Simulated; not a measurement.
SiF$_{4}$ (I-43m), two-dimensional strain map

Computed with an electronic-structure code, DFT PBE+D3(BJ), scalar-relativistic, plane waves, PAW. The runs took a 420 eV cutoff, a Γ-centred 6×6×6 mesh and Gaussian smearing (0.05 eV). No spin polarisation. Energies are free energies at this smearing, counted from the undisturbed cell; pressure is positive in compression.

Reference structure (as given, not relaxed at this level; it stands at -5.0 GPa, and it needn't be the usual structure):

```
CELL_PARAMETERS angstrom
-2.70500 2.70500 2.70500
2.70500 -2.70500 2.70500
2.70500 2.70500 -2.70500
ATOMIC_POSITIONS crystal
Si 0.00000 0.00000 0.00000
F 0.34400 0.34400 0.34400
F 0.65600 0.00000 0.00000
F 0.00000 0.00000 0.65600
F 0.00000 0.65600 0.00000
```

The cell is strained by p along both x and y and by q along z, fractional coordinates fixed. Points are written (p, q).

Energy above the undisturbed cell in meV/atom (a dash: not computed):

```csv
p \ q,-0.030,0.000,0.030
-0.030,-9.0,-13.1,-5.9
0.000,-9.9,0.0,19.5
0.030,23.1,44.1,–
```

Pressure in GPa:

```
 p \ q  -0.030  0.000  0.030
-0.030     3.6    0.3   -2.5
 0.000    -2.5   -5.0   -7.1
 0.030    -7.1   -9.0      –
```

Gap on the k-mesh in eV:

| p \ q | -0.030 | 0.000 | 0.030 |
| --- | --- | --- | --- |
| -0.030 | 7.93 | 7.73 | 7.51 |
| 0.000 | 7.54 | 7.35 | 7.15 |
| 0.030 | 7.12 | 6.95 | – |

Timing: 8 of the runs behind this (PBE+D3(BJ) single point; inputs of 5 atoms) took 2.2 to 6.1 s of wall time each (median 4.5 s), on one thread (processor not recorded). Launch command: `dft run input.yaml --threads 1 --pin off --max-ram 1228MiB --backend cpu --events-out ev --progress --plain --runs-dir out`. The program was a development build.
